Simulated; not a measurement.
Below is a relaxed structure of GaN. The cell was found from a structure generator's guess, not taken from experiment.

The calculation used an electronic-structure code, DFT PBE, scalar-relativistic, plane waves, PAW. Cutoff 420 eV, Γ-centred mesh, Gaussian smearing, no spin polarisation.

```cif
data_structure
_symmetry_space_group_name_H-M 'P 1'
_symmetry_Int_Tables_number 1
_cell_length_a 6.4128
_cell_length_b 6.4128
_cell_length_c 2.9135
_cell_angle_alpha 90.000
_cell_angle_beta 90.000
_cell_angle_gamma 153.779
_cell_volume 52.94
loop_
_atom_site_label
_atom_site_type_symbol
_atom_site_fract_x
_atom_site_fract_y
_atom_site_fract_z
_atom_site_occupancy
Ga1 Ga 0.66639 0.33361 0.75000 1
Ga2 Ga 0.33361 0.66639 0.25000 1
N1 N 0.83952 0.16048 0.75000 1
N2 N 0.16048 0.83952 0.25000 1
```

Formation energies are uncorrected and refer to the elements' standard structures at the same level (N₂ as a molecule).

Question: Find its symmetry and describe it.

Answer: Cmcm (No. 63). Conventional cell: a = 2.909 Å, b = 12.491 Å, c = 2.913 Å. Ga has 5 N at 2.06–2.16 Å; N has 5 Ga at 2.06–2.16 Å.

Question: What is its formation energy per atom?

Answer: +0.221 eV/atom. A positive value: parting into the elements would lower its energy.

Question: Is it a metal?

Answer: No, the gap on the 10×10×10 mesh is 0.69 eV.

Question: From what recipe could a structure generator have reached it?

Answer: One such recipe: species swapped into a database cell of PbSe (Cmcm, No. 63). Other recipes can lead to the same cell.

The last run used a 10×10×10 mesh for its 4-atom cell and Gaussian smearing of 0.02 eV. No dispersion correction is applied, so the spacing and binding between layers, chains or molecules are poorly described. Kohn–Sham gaps at this level usually fall short of measured ones. A structure relaxed within its symmetry needn't be a true minimum. Another cell of GaN relaxed alike, in P6_3mc (a cell as deposited in COD), lies 0.66 eV/atom lower, so this cell isn't the stable form at this level.

Wall time of the runs with 4 atoms in the input, where recorded: PBE single point (2 runs), 3.7 to 14 s each; PBE cell relaxation (3 runs), 34 s to 2.8 min each. They ran on one thread of Intel Xeon Platinum 8259CL (Skylake/Cascade Lake). Launch command: `dft run input.yaml --threads 1 --pin off --max-ram 2560MiB --backend cpu --events-out ev --progress --plain --runs-dir out`. The times give a sense of scale, and aren't a controlled comparison. The hosts were shared, so the times are rough. The program was a development build.
